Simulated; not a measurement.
# BaTiO3, settings compared

input.yaml:

```yaml
crystal:
  lattice:
    - [4.02941038, 0.0, 0.0]
    - [0.0, 4.02941038, 0.0]
    - [0.0, 0.0, 4.02941038]
  atoms:
    - { symbol: Ba, position: [0.5, 0.5, 0.5] }
    - { symbol: Ti, position: [0.0, 0.0, 0.0] }
    - { symbol: O, position: [0.5, 0.0, 0.0] }
    - { symbol: O, position: [0.0, 0.5, 0.0] }
    - { symbol: O, position: [0.0, 0.0, 0.5] }
  symmetry: { tolerance: 0.0003 }
kpoints:
  mp_grid: { grid: [5, 5, 5], shift: [0, 0, 0] }
magnetization:
  spin_polarized: false
scf:
  occupations: { method: fermi_dirac }
hamiltonian:
  pseudopotentials: { kind: paw }
  xc: pbe
basis:
  ecutwfc: 420
output:
  forces: true
  stress: true
  eigenvalues: true
```

Launch command:

```bash
dft run input.yaml --threads 1 --pin off --max-ram 2560MiB --backend cpu --events-out ev --progress --plain --runs-dir out
```

Origin of the cell: a database entry, scaled a little.

The smearing width isn't typed, so it takes its default of 0.1 eV.

Output of this run (shortened):

```
Pseudopotentials: kind: paw
Pseudopotential: Ba, paw, valence charge 10, recommended cutoff 420 eV (normal), Ba.paw
Pseudopotential: Ti, paw, valence charge 12, recommended cutoff 420 eV (normal), Ti.paw
Pseudopotential: O, paw, valence charge 6, recommended cutoff 420 eV (normal), O.paw
Functional definition: PBE
  exchange = pbe_x(kappa = kappa, mu = beta*pi^2/3)
  correlation = pbe_c(beta = beta)
Crystal: 5 atoms, lattice volume = 65.422 Å³
Basis set: ecut = 420 eV, 1309 PW (Γ), exchange–correlation on 54×54×54 points (8 copies of the dense FFT grid, shifted against one another)
Bands: 25, of which v1, the nominal top of the filled ones, is band 20 counted from 1 (19 counted from 0)
Symmetry: 48 space group operations
Space group: Pm-3m (ITA 221), of the structure as read, at distance tolerance 1.2e-3 Å
[… 7 lines left out …]
Initial density: superposition of atomic densities (neutral atoms: chi_scale 0, normalization atom), corrected by the library's trained network
Functional: x = pbe(κ = 0.804, μ = 0.219515), c = pbe(β = 0.066725)
SCF iter   1: F=—  HF=-10159.560599 eV  Δρ=1.41e-3  dr2=6.28e-4
SCF iter   2: F=—  HF=-10159.560904 eV  Δρ=6.70e-4  dr2=1.39e-4
SCF iter   3: F=—  HF=-10159.561055 eV  Δρ=1.00e-4  dr2=1.08e-5
SCF iter   4: F=—  HF=-10159.561865 eV  Δρ=4.23e-5  dr2=1.32e-6
SCF iter   5: F=-10159.561865 eV  HF=-10159.561865 eV  Δρ=1.34e-5  dr2=5.62e-8
SCF iter   6: F=-10159.561865 eV  HF=-10159.561865 eV  Δρ=3.92e-6  dr2=3.09e-9
SCF 1 converged in 6 iterations: F = -10159.561865 eV  dr2 = 3.09e-9
SCF converged after 6 iterations
Free energy (F): -10159.561865 eV
Harris-Foulkes:  -10159.561865 eV  (|F-HF|=3.57e-9)
Internal energy: -10159.561809 eV  (E = F + TS)
E sigma→0 (E₀):  -10159.561837 eV
Entropy (-TS):   -0.000056 eV (-0.011 meV/atom)
Fermi energy:    10.922023 eV
--- Per-component energies (eV) ---
  E_band       = -151.791932
  E_kinetic    = 967.622284
  E_local      = -2117.864963  (includes V_loc(G=0)·N_el)
  E_nonlocal   = 203.258385
  E_hartree    = 824.447959
  E_xc         = -490.894430
  E_vxc        = -545.355233  (∫ρ·V_xc dr)
  E_paw        = -6744.106847  (= ΣΔE_a)
  E_vpaw       = -308.355469  (= ΣTr[D̂ρ^β])
  E_aug_tail   = 0.007410  (compensation charges beyond the density's cutoff)
  E_ewald      = -2802.031609
  E_smearing   = -0.000056  (= −TS)
  Σ components = -10159.561865   (vs F -10159.561865, Δ=0.00e0)
--- Forces (eV/Å), atoms counted from 1 ---
  atom   1  Ba     0.000000     0.000000     0.000000
  atom   2  Ti    -0.000000     0.000000     0.000000
  atom   3  O      0.000000    -0.000000    -0.000000
  atom   4  O      0.000000     0.000000     0.000000
  atom   5  O      0.000000     0.000000     0.000000
  max |Σ_I F_I| component: 0.0 eV/Å
--- Stress (GPa, compression-positive) ---
       -1.205515       0.000000       0.000000
        0.000000      -1.205515       0.000000
        0.000000       0.000000      -1.205515
  P = ⅓ Tr σ = -1.2055 GPa (-12.055 kbar)
```

The same input was run again with these changes:

1. `scf.n_extra_bands` default → 4
2. `magnetization` { spin_polarized: false } → { spin_polarized: true } (starts: random); typed moments: Ba1 -2, Ti2 4, O3 -0.5, O4 2, O5 1
3. `hamiltonian.hubbard` default → { sites: [{ species: Ti, l: d, u_eff: 8.0 }], double_counting: fll }; `scf.lower_state_search` default → light
4. `scf.mixing` default → { algorithm: anderson, beta: 0.005, ndim: 1 }; `scf.max_iter` default → 60

```csv
run,end,SCF iterations,P (GPa),max force component (eV/Å),gap on mesh (eV),moment (μB),ΔE(σ→0) (meV/atom)
base,converged,6,-1.21,0.000,1.88,–,0
1,converged,6,-1.21,0.000,1.88,–,0.00
2,converged,12,-1.21,0.000,1.88,0.00,0.00
3,converged,9,1.50,0.000,2.96,–,–
4,converged,35,-1.21,0.000,1.88,–,0.00
```

Energies are compared only where functional, datasets, charge and starting cell are the same.

Run 2: a starting moment was lost; typed moments were cut to what the open shells hold.

The base run ran for 0.82 s of wall time on 1 CPU thread(s) of a shared host, from the program's own first density.
